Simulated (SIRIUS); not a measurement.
**CuCl under changes of volume**

One of the cells (21.675 Å³/atom); the others are scaled copies at fixed shape and fractional positions:

```
Cu Cl
1.0
     3.93589    0.00000    0.00000
    -1.96795    3.40858    0.00000
     0.00000    0.00000    6.46252
Cu Cl
2 2
Direct
  0.66667 0.33333 0.50000
  0.33333 0.66667 0.00000
  0.66667 0.33333 0.88500
  0.33333 0.66667 0.38500
```

| Item | Value |
| --- | --- |
| Program | SIRIUS 7.12.0 |
| Functional | PBE |
| Potentials or basis | all-electron FP-LAPW |
| Cutoff | 216 eV |
| Basis | apw+lo standard |
| k mesh | 8 × 8 × 4 |
| Occupations | fermi-dirac, width 0.05 eV |
| Spin | no spin polarisation |

| volume (Å³/atom) | energy over the lowest point (meV/atom) | gap on the mesh (eV) |
| --- | --- | --- |
| 19.975 | 0.00 | 0.54 |
| 20.400 | 1.03 | 0.51 |
| 20.825 | ? | ? |
| 21.675 | 17.17 | 0.41 |
| 22.100 | 26.31 | 0.39 |
| 22.525 | 36.66 | 0.36 |

Question: What does the run at 20.825 Å³/atom give?

Answer: Energy over the lowest point 4.37 meV/atom; gap on the mesh 0.47 eV.

Worked out: A Birch-Murnaghan fit of order 3 (a polynomial in V^(-2/3)) to the other rows has its minimum at 20.02 Å³/atom with B0 = V·E''(V) = 47 GPa and B' = 4.8 at fixed shape and positions, which overstates the stiffness. It gives 4.39 meV/atom at 20.825 Å³/atom, against the run's 4.37. A straight line through the other rows of the gap, of slope -1.51 eV per unit of ln V (its deformation potential), gives 0.48 eV, against the run's 0.47.

Energies are extrapolated to zero smearing.

Timing: 6 timed runs behind this (PBE equation of state; inputs of 4 atoms) needed 7.2 to 8.4 min of wall time each (median 7.8 min), on one thread of Arm Neoverse N1. The hosts were shared with other jobs.
